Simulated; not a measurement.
**Settings compared: K2MoCl6**

The input file (plane waves):

```yaml
crystal:
  lattice:
    - [0.0, 4.951944, 4.951944]
    - [4.951944, 0.0, 4.951944]
    - [4.951944, 4.951944, 0.0]
  atoms:
    - { symbol: Mo, position: [0.0, 0.0, 0.0] }
    - { symbol: Cl, position: [0.765, 0.235, 0.235] }
    - { symbol: Cl, position: [0.235, 0.765, 0.235] }
    - { symbol: Cl, position: [0.235, 0.765, 0.765] }
    - { symbol: Cl, position: [0.765, 0.235, 0.765] }
    - { symbol: Cl, position: [0.235, 0.235, 0.765] }
    - { symbol: Cl, position: [0.765, 0.765, 0.235] }
    - { symbol: K, position: [0.25, 0.25, 0.25] }
    - { symbol: K, position: [0.75, 0.75, 0.75] }
  symmetry: { tolerance: 0.0003 }
kpoints:
  mp_grid: { grid: [3, 3, 3], shift: [0, 0, 0] }
magnetization:
  spin_polarized: false
scf:
  occupations: { method: fermi_dirac, width: 0.0251 }
hamiltonian:
  pseudopotentials: { kind: paw }
  xc: pbe
basis:
  ecutwfc: 420
output:
  forces: true
  stress: true
  eigenvalues: true
  write_density: true
  write_potential: true
  elf: true
  volumetric_format: npy
```

The command:

```bash
dft run input.yaml --threads 1 --pin off --max-ram 2560MiB --backend cpu --events-out ev --progress --plain --runs-dir out
```

Origin of the cell: a database entry, scaled a little.

Output of this run (shortened):

```
Pseudopotentials: kind: paw
Pseudopotential: Mo, paw, valence charge 14, recommended cutoff 420 eV (normal), Mo.paw
Pseudopotential: Cl, paw, valence charge 7, recommended cutoff 420 eV (normal), Cl.paw
Pseudopotential: K, paw, valence charge 9, recommended cutoff 420 eV (normal), K.paw
Functional definition: PBE
  exchange = pbe_x(kappa = kappa, mu = beta*pi^2/3)
  correlation = pbe_c(beta = beta)
Crystal: 9 atoms, lattice volume = 242.861 Å³
Basis set: ecut = 420 eV, 4693 PW (Γ), exchange–correlation on 96×96×96 points (8 copies of the dense FFT grid, shifted against one another)
Bands: 46, of which v1, the nominal top of the filled ones, is band 37 counted from 1 (36 counted from 0)
Symmetry: 48 space group operations
Space group: Fm-3m (ITA 225), of the structure as read, at distance tolerance 1.9e-3 Å
[… 7 lines left out …]
Initial density: superposition of atomic densities (neutral atoms: chi_scale 0, normalization atom), corrected by the library's trained network
Functional: x = pbe(κ = 0.804, μ = 0.219515), c = pbe(β = 0.066725)
SCF iter   1: F=—  HF=-14520.650399 eV  Δρ=6.64e-4  dr2=1.42e-3  defer=1
SCF iter   2: F=—  HF=-14520.652755 eV  Δρ=3.65e-4  dr2=2.74e-4  defer=7
SCF iter   3: F=—  HF=-14520.652789 eV  Δρ=2.19e-4  dr2=3.07e-4  defer=7
SCF iter   4: F=—  HF=-14520.652750 eV  Δρ=1.36e-4  dr2=1.26e-4  defer=7
SCF iter   5: F=—  HF=-14520.652744 eV  Δρ=1.22e-4  dr2=1.01e-4  defer=7
SCF iter   6: F=—  HF=-14520.652731 eV  Δρ=7.00e-5  dr2=2.66e-5  defer=7
SCF iter   7: F=—  HF=-14520.652533 eV  Δρ=1.51e-5  dr2=7.23e-7  defer=7
SCF iter   8: F=-14520.652533 eV  HF=-14520.652533 eV  Δρ=3.66e-6  dr2=2.73e-8
SCF 1 converged in 8 iterations: F = -14520.652533 eV  dr2 = 2.73e-8
SCF converged after 8 iterations
Free energy (F): -14520.652533 eV
Harris-Foulkes:  -14520.652533 eV  (|F-HF|=2.39e-8)
Internal energy: -14520.618320 eV  (E = F + TS)
E sigma→0 (E₀):  -14520.635426 eV
Entropy (-TS):   -0.034213 eV (-3.801 meV/atom)
Fermi energy:    4.662563 eV
--- Per-component energies (eV) ---
  E_band       = -610.457720
  E_kinetic    = 1917.365383
  E_local      = -4809.522489  (includes V_loc(G=0)·N_el)
  E_nonlocal   = 338.916142
  E_hartree    = 1707.740485
  E_xc         = -1096.702883
  E_vxc        = -1290.945132  (∫ρ·V_xc dr)
  E_paw        = -8720.048117  (= ΣΔE_a)
  E_vpaw       = -181.751667  (= ΣTr[D̂ρ^β])
  E_aug_tail   = 0.000562  (compensation charges beyond the density's cutoff)
  E_ewald      = -3858.367403
  E_smearing   = -0.034213  (= −TS)
  Σ components = -14520.652533   (vs F -14520.652533, Δ=0.00e0)
--- Forces (eV/Å), atoms counted from 1 ---
  atom   1  Mo    -0.000000     0.000000     0.000000
  atom   2  Cl     0.841089    -0.000000     0.000000
  atom   3  Cl     0.000000     0.841089     0.000000
  atom   4  Cl    -0.841089     0.000000    -0.000000
  atom   5  Cl    -0.000000    -0.841089     0.000000
  atom   6  Cl     0.000000     0.000000     0.841089
  atom   7  Cl     0.000000     0.000000    -0.841089
  atom   8  K     -0.000000    -0.000000    -0.000000
  atom   9  K     -0.000000     0.000000    -0.000000
  max |Σ_I F_I| component: 2.31e-18 eV/Å
--- Stress (GPa, compression-positive) ---
        2.614421      -0.000000      -0.000000
        0.000000       2.614421      -0.000000
        0.000000       0.000000       2.614421
  P = ⅓ Tr σ = 2.6144 GPa (26.144 kbar)
```

The same input was run again with these changes:

1. `hamiltonian.xc` pbe → rpbe
2. `basis.ecutwfc` 420 → "58.8 Ry"
3. `accuracy` default → low; `kpoints.mp_grid.shift` [0, 0, 0] → [0.5, 0.5, 0.5]; `scf.lower_state_search` default → "off"
4. `scf.eigensolver.kind` default → davidson; `basis.precision` default → f64; `basis.ecutwfc` 420 → "29.4 Ry"

```
 run        end  SCF iterations  P (GPa)  max force component (eV/Å)  moment (μB)  ΔE(σ→0) (meV/atom)
base  converged               8     2.61                       0.841            –                   0
   1  converged               9     4.54                       0.956            –                   –
   2  converged               8     2.61                       0.841            –               -0.26
   3  converged               9     2.65                       0.843            –                2.00
   4  converged               8     2.61                       0.841            –                0.06
```

Energies are compared only where functional, datasets, charge and starting cell are the same.

Caveats of the base run: no moments, though an odd count or open d shells may carry them; the k mesh is coarse if the cell is a metal.

Run 1: forces of this functional can be a tenth off on datasets made under PBE.
Run 3: the k mesh keeps only part of the crystal's symmetry.
Run 4: the cutoff lies below the datasets' advice.

The base run ran for 8.8 s on 1 thread of Arm Neoverse N1, on a shared host, peak memory 0.5 GiB, from the program's own first density.
